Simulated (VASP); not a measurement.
LuBi2ClO4:

```
CELL_PARAMETERS angstrom
3.82320 0.00000 0.00000
0.00000 3.82320 0.00000
0.00000 0.00000 8.85600
ATOMIC_POSITIONS crystal
Bi 0.50000 0.50000 0.28070
Bi 0.50000 0.50000 0.71930
Lu 0.00000 0.00000 0.00000
Cl 0.00000 0.00000 0.50000
O 0.00000 0.50000 0.15200
O 0.50000 0.00000 0.15200
O 0.00000 0.50000 0.84800
O 0.50000 0.00000 0.84800
```

| Item | Value |
| --- | --- |
| Program | VASP 6.6.1 |
| Task | relaxation of cell and atoms |
| Functional | LDA |
| Potentials or basis | VASP PAW PBE potentials, release 64 (Bi_d, Lu, Cl, O) |
| Cutoff | 600 eV |
| k mesh | 6 × 6 × 4 |
| Occupations | gaussian, width 0.02 eV |
| Spin | no spin polarisation |

At the start: pressure -4.1 GPa; volume 16.18 Å³/atom.

**Question.** Where does the relaxation end?

**Answer.** Over 12 steps the energy falls by 7.4 meV/atom and the volume is 15.55 Å³/atom (-3.9 %); space group P4/mmm (No. 123, to 0.05 Å).

The path:
```tsv
step	energy change (eV)	largest force (eV/Å)	pressure (GPa)	volume (Å³)
1	0.0000	0.3397	-4.11	129.45
2	0.0168	1.0513	4.89	121.82
3	-0.0507	0.2755	-0.14	125.82
4	-0.0560	0.0592	-0.04	125.16
5	-0.0560	0.0541	-0.05	125.18
6	-0.0569	0.0480	-0.01	125.04
7	-0.0581	0.0518	0.05	124.75
8	-0.0576	0.0797	0.26	124.17
9	-0.0583	0.0636	0.15	124.52
10	-0.0588	0.0232	-0.16	124.62
11	-0.0588	0.0230	-0.15	124.62
12	-0.0590	0.0054	0.00	124.43
```

Final structure:
```
Bi Lu Cl O
1.0
     3.78704    0.00000    0.00000
     0.00000    3.78704    0.00000
     0.00000    0.00000    8.67643
Bi Lu Cl O
2 1 1 4
Direct
  0.50000 0.50000 0.28310
  0.50000 0.50000 0.71690
  0.00000 0.00000 0.00000
  0.00000 0.00000 0.50000
  0.00000 0.50000 0.15274
  0.50000 0.00000 0.15274
  0.00000 0.50000 0.84726
  0.50000 0.00000 0.84726
```

Caveat: the PAW data sets were made with another functional, which shifts forces and pressure a little.

Run time: the LDA cell relaxation behind this (8 atoms in its input) took 6.9 min (wall time) on 4 MPI ranks of Intel Xeon Platinum 8488C (Sapphire Rapids). The command was `mpirun -np 4 vasp_std > vasp.out`. The host was shared, so the time is rough.
